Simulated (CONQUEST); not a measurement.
# In2Pt (Damiaoite) (Fm-3m) in CONQUEST: single point with PBEsol

Aim: the single point of In2Pt (Damiaoite) with PBEsol.

Program: CONQUEST 1.3. These are calculated values, not measurements. Logs are shortened: lines on timing, memory, paths and dates and some standing lists are left out, and cuts for length are marked.

## Step 1: The cell of the first run

The structure is cubic, space group Fm-3m (No. 225). Conventional cell: a = 6.448 Å, b = 6.448 Å, c = 6.448 Å, α = 90.00°, β = 90.00°, γ = 90.00°. Pt (site symmetry m-3m) is surrounded by 8 In at 2.79 Å. In (site symmetry -43m) is surrounded by 4 Pt at 2.79 Å.

## Step 2: Single point, PBEsol, collinear spin, zero start (volume scaled by 1.04)

The input, Conquest_input:

```
IO.Title In2Pt
IO.Coordinates coords.dat
IO.FractionalAtomicCoords T
IO.Iprint 2
IO.Iprint_init 1
General.NumberOfSpecies 2
General.PseudopotentialType hamann
AtomMove.TypeOfRun static
AtomMove.FullStress T
Grid.GridCutoff 80
DM.SolutionMethod diagon
Diag.MPMesh T
Diag.GammaCentred T
Diag.MPMeshX 4
Diag.MPMeshY 4
Diag.MPMeshZ 3
Diag.kT 0.00734986
minE.SCTolerance 1e-6
Diag.SmearingType 1
Diag.MPOrder 1
SC.MaxIters 100
IO.AtomChargeOutput T
Spin.SpinPolarised T
Spin.FixSpin F
SC.LinearMixingFactor 0.3
SC.MaxPulay 8
IO.DumpChargeDensity T
%block ChemicalSpeciesLabel
1 195.080 Pt
2 114.820 In
%endblock
```

The input, coords.dat:

```
    8.6157248292     0.0000000000     0.0000000000
    0.0000000000     8.6157248292     0.0000000000
    0.0000000000     0.0000000000    12.1844749040
6
  0.0000000000   0.0000000000   0.0000000000 1 T T T
  0.5000000000   0.5000000000   0.5000000000 1 T T T
  0.0000000000   0.5000000000   0.2500000000 2 T T T
  0.5000000000   0.0000000000   0.7500000000 2 T T T
  0.0000000000   0.5000000000   0.7500000000 2 T T T
  0.5000000000   0.0000000000   0.2500000000 2 T T T
```

Potentials or basis: PseudoDojo NC PBEsol, SZ, grid cutoff 80 Ha.

On the command line:

```sh
$ Conquest
```

Output:

```text
Simulation cell dimensions:     8.6157 a0 x     8.6157 a0 x    12.1845 a0

      Atomic coordinates (a0)
         Atom         X         Y         Z  Species
            1    0.0000    0.0000    0.0000        1
            2    4.3079    4.3079    6.0922        1
            3    0.0000    4.3079    3.0461        2
            4    4.3079    0.0000    9.1384        2
            5    0.0000    4.3079    9.1384        2
            6    4.3079    0.0000    3.0461        2

         Monkhorst-Pack mesh:   4 x   4 x   3 gamma-centred
        This calculation includes non-local pseudopotentials,
         with a maximum core radius of      8.31263461

    Job title: In2Pt
    Job to be run: static calculation

    Ground state search:
      Support functions represented with PAO basis
      1:1 PAO to SF mapping
      Spin-polarised electrons; population difference free
      Solving for the K matrix using diagonalisation
      Using order  1 Methfessel-Paxton smearing

    Integration grid size:     36 x   36 x   60

    Integration grid spacing:  0.239 a0 x 0.239 a0 x 0.203 a0

    Number of species:  2
    --------------------------------------------------------
    |   #  mass (au)  Charge (e)  SF Rad (a0)  NSF  Label  |
    --------------------------------------------------------
    |   1    195.080      18.000        7.658   10  Pt     |
    |   2    114.820      13.000        8.616    9  In     |
    --------------------------------------------------------
          SCF tolerance:                 0.00000100
          SCF iterations:               100

    LibXC version:  6. 2. 2
    Using the GGA functional Perdew, Burke & Ernzerhof SOL
    Using the GGA functional Perdew, Burke & Ernzerhof SOL

           radial cut-off to be used is taken to be max PAO cut-off radius for this species:    7.206328

           greatest ang. mom. for making density from PAOs:  2

           radial cut-off to be used is taken to be max PAO cut-off radius for this species:    8.312635

           greatest ang. mom. for making density from PAOs:  2
    Minimum blocs/proc is     1215. Maximum blocs/proc is     1215
    set_atom_dens: In set_atomic_density, electrons (spin=1):      44.000000000000
    set_atom_dens: In set_atomic_density, electrons (spin=2):      44.000000000000
 matrix_size & matrix_size_padH =           56          56

    Screened ion int: energy:    -404.145546675767 Ha

    new_SC_potl: Starting.  Tolerance:  0.10000E-05

    PulayMixSC: Starting Pulay mixing, A_up =  0.300 A_dn =  0.300
    PulayMixSC: Spin populations are to be relaxed.
          Harris-Foulkes Energy            :      -526.200468098621741 Ha
          GroundState Energy (kT --> 0)    :      -526.200816718708438 Ha
          Free Energy (E-TS)               :      -526.200991028751787 Ha
          DFT Total Energy                 :      -526.190999236156131 Ha
          Total number of electrons        :        87.999999999998380
          Number of electrons spin up      :        43.999999999999190
          Number of electrons spin down    :        43.999999999999190
          Spin polarisation (NeUP - NeDN)  :         0.000000000000000
    PulayMixSC: Pulay iteration     1 residual:              0.76033E-03
          Harris-Foulkes Energy            :      -526.196050061039614 Ha
          GroundState Energy (kT --> 0)    :      -526.196402157042030 Ha
          Free Energy (E-TS)               :      -526.196578205043124 Ha
          DFT Total Energy                 :      -526.192418858399265 Ha
          Total number of electrons        :        88.000034124659635
          Number of electrons spin up      :        44.000017062329817
          Number of electrons spin down    :        44.000017062329817
          Spin polarisation (NeUP - NeDN)  :         0.000000000000000
    PulayMixSC: Pulay iteration     2 residual:              0.48345E-03
          Harris-Foulkes Energy            :      -526.192826639850296 Ha
          GroundState Energy (kT --> 0)    :      -526.193183129648446 Ha
          Free Energy (E-TS)               :      -526.193361374547521 Ha
          DFT Total Energy                 :      -526.192641498567582 Ha
          Total number of electrons        :        88.000092097475232
          Number of electrons spin up      :        44.000046048737616
          Number of electrons spin down    :        44.000046048737616
          Spin polarisation (NeUP - NeDN)  :         0.000000000000000
    PulayMixSC: Pulay iteration     3 residual:              0.11743E-03
          Harris-Foulkes Energy            :      -526.192655929899388 Ha
          GroundState Energy (kT --> 0)    :      -526.193012771632084 Ha
          Free Energy (E-TS)               :      -526.193191192498489 Ha
          DFT Total Energy                 :      -526.192654232311156 Ha
          Total number of electrons        :        88.000111753932032
          Number of electrons spin up      :        44.000055876966016
          Number of electrons spin down    :        44.000055876966016
          Spin polarisation (NeUP - NeDN)  :         0.000000000000000
    PulayMixSC: Pulay iteration     4 residual:              0.88155E-05
          Harris-Foulkes Energy            :      -526.192654110387366 Ha
          GroundState Energy (kT --> 0)    :      -526.193011100136914 Ha
          Free Energy (E-TS)               :      -526.193189595011745 Ha
          DFT Total Energy                 :      -526.192654083683010 Ha
          Total number of electrons        :        88.000114764513896
          Number of electrons spin up      :        44.000057382256948
          Number of electrons spin down    :        44.000057382256948
          Spin polarisation (NeUP - NeDN)  :         0.000000000000000
    PulayMixSC: Pulay iteration     5 residual:              0.58350E-06
    PulayMixSC: Reached SCF tolerance of  0.58350E-06 after      5 iterations
      | Number of electrons (u/d)=        44.000057       44.000057
      |* band energy as 2Tr[K.H] =       -77.445874142755102 Ha
      |  screened ion-ion energy =      -404.145546675766980 Ha
      |  Ha correction           =         1.718522154763455 Ha
      |  XC correction           =       -46.319757519471068 Ha
      | GS Energy with kT -> 0   =      -526.193011100136914 Ha
      | Free Energy as E-TS      =      -526.193189595011745 Ha
      |* Harris-Foulkes energy   =      -526.192654110387366 Ha
      |* DFT total energy        =      -526.192654083683010 Ha
      |  estimated accuracy      =        -0.000000026704356 Ha

    force: Forces on atoms (Ha/a0)
    force:  Atom   X              Y              Z
    force:     1   0.0000000000  -0.0000000000  -0.0000000000
    force:     2   0.0000000000   0.0000000000   0.0000000000
    force:     3   0.0000000000   0.0000000000  -0.0000000000
    force:     4   0.0000000000  -0.0000000000   0.0000000000
    force:     5   0.0000000000   0.0000000000   0.0000000000
    force:     6   0.0000000000   0.0000000000  -0.0000000000

    force: Maximum force :        0.00000000(Ha/a0) on atom         4 in z direction
    force: Force Residual:        0.00000000 Ha/a0
    force: Total stress:         -3.32484373     0.00000000     0.00000000 GPa
                             0.00000000    -3.32484373     0.00000000
                             0.00000000     0.00000000    -3.25910302
    force: Average pressure:      3.30293016 GPa

    force: Finished force
    get_E_and_F: Change in energy during last step of electronic optimisation:  0.18195E-05

    BIBLIOGRAPHY: Please consider citing the following references in the conquest.bib file

    CONQUEST:         Bowler2002pt, Miyazaki2004, Nakata2020
    Basis:            Bowler2019
    DM:               Bowler:2006xr
    Pseudopotentials: Hamann2013, Bowler2019
    XC references from LibXC:
```

It took 40 s on 1 thread of Intel Xeon Platinum 8259CL at 2.50GHz (Skylake/Cascade Lake), shared host; peak memory 0.59 GiB.

Results:

| Quantity | Value |
| --- | --- |
| Free energy | -14318.4461 eV |
| Pressure | 3.3 GPa |
| Band gap on the k mesh | none (metal or under the smearing width) |
| Net moment | 0.00 μB per cell |
| Mulliken charges | Pt -0.07; In +0.03 e |

Caveat: the atomic basis is small; Mulliken charges move with the basis; the basis of atomic orbitals isn't converged, which shifts pressures, moduli and gaps. Spin-orbit coupling is left out, which matters for the levels of Pt.
